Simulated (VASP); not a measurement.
Here is a VASP 6.6.1 calculation.

File INCAR:

```
SYSTEM = CaF2
PREC = Accurate ; ENCUT = 520
EDIFF = 1E-6 ; ISMEAR = 0
SIGMA = 0.05 ; LREAL = .FALSE.
LASPH = .TRUE. ; NELM = 100
ALGO = Normal ; ISIF = 2
LWAVE = .FALSE. ; LCHARG = .FALSE.
GGA = PE ; NBANDS = 19
```

The input KPOINTS:

```
Automatic mesh
0
G
  6 6 8
  0 0 0
```

The input POSCAR:

```
CaF2
1.0
    3.7495730000      0.0000000000      0.0000000000
    0.0000000000      3.7495730000      0.0000000000
    0.0000000000      0.0000000000      3.0228940000
Ca F
1 2
Direct
    0.0000000000      0.0000000000      0.5000000000
    0.0200022776      0.5000000000      0.0000000000
    0.5200022776      0.0000000000      0.0000000000
```

Potentials or basis: VASP PAW PBE potentials, release 64 (Ca_sv, F).

Command:

```sh
$ cat potpaw_PBE.64/Ca_sv/POTCAR potpaw_PBE.64/F/POTCAR > POTCAR
$ mpirun -np 1 vasp_std > vasp.out
```

Q: What does it give for the pressure?

A: 0.2 GPa.

Q: Estimate the band gap on the k mesh.

A: 5.17 eV, indirect (least direct gap 5.76 eV).

Forces in eV/Å, atoms in the order of the input:
```
Ca   0.196  0.000  0.000
F   -0.054  0.000  0.000
F   -0.142  0.000  0.000
```

A k mesh can miss the band edges.

Cost: the PBE single point behind this (3 atoms in its input) needed 24 s (wall time) on one MPI rank of Intel Xeon Platinum 8488C (Sapphire Rapids). The host was shared, so the time is rough.
